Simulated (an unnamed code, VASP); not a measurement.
## Two plane-wave programs on TlCl

INCAR

```
SYSTEM = TlCl
ALGO = Normal ; EDIFF = 1E-6
ENCUT = 520 ; GGA = PE
ISIF = 2 ; ISMEAR = 0
IVDW = 12 ; LASPH = .True.
LCHARG = .False. ; LREAL = .False.
LWAVE = .False. ; NBANDS = 17
NELM = 100 ; PREC = Accurate
SIGMA = 0.1
```

The input KPOINTS:

```
k-points
0
Gamma
  6 6 6
  0 0 0
```

Contents of POSCAR:

```
TlCl
1.0
    0.0000000000      3.2195507644      3.2195507644
    3.2195507644      0.0000000000      3.2195507644
    3.2195507644      3.2195507644      0.0000000000
Tl Cl
1 1
Direct
    0.0000000000      0.0000000000      0.0000000000
    0.5000000000      0.5000000000      0.5000000000
```

Input for the unnamed code:

```yaml
crystal:
  lattice:
    - [0.0, 3.2195507644, 3.2195507644]
    - [3.2195507644, 0.0, 3.2195507644]
    - [3.2195507644, 3.2195507644, 0.0]
  atoms:
    - { symbol: Tl, position: [0.0, 0.0, 0.0] }
    - { symbol: Cl, position: [0.5, 0.5, 0.5] }
basis:
  ecutwfc: 420
kpoints:
  mp_grid: { grid: [6, 6, 6] }
hamiltonian:
  xc: pbe
  dispersion: d3bj
scf:
  occupations: { method: gaussian, width: 0.1 }
output:
  forces: true
  stress: true
  eigenvalues: true
```

The cell comes from a database or a generator and needn't be the stable form of this composition.

Alike in both runs: task single point; functional PBE; dispersion D3(BJ); k mesh 6 × 6 × 6; occupations gaussian, width 0.1 eV; no spin polarisation.

|  | VASP | unnamed code |
| --- | --- | --- |
| version | VASP 6.6.1 | unnamed code |
| potentials or method | VASP PAW PBE potentials, release 64 (Tl_d, Cl) | scalar-relativistic, plane waves, PAW |
| plane-wave cutoff (eV) | 520 | 420 |
| valence electrons in the cell | 20 | 20 |

```csv
,VASP,unnamed code,unnamed code less VASP
gap on the k mesh at the Fermi level (eV),2.43,2.42,-0.008
least direct gap on the mesh (eV),2.43,2.42,-0.008
pressure (GPa),0.3,0.4,+0.07
```

The unnamed code warned: «dispersion_switch_in_reach».

Caveats: spin-orbit coupling is left out, which as a rule narrows the gap of such compounds by several tenths of an eV. A k mesh can miss the band edges.

Time and hardware:

- unnamed code: 1.5 s of wall time on 1 thread of an Arm Neoverse V1, started by `dft run input.yaml --threads 1 --pin off --max-ram 2560MiB --backend cpu --events-out ev --progress --plain --runs-dir out`.

Each run was timed once on a shared host, so it is rough. A run may also have computed things that aren't shown. The unnamed code was a development build. These times show the scale of the cost.
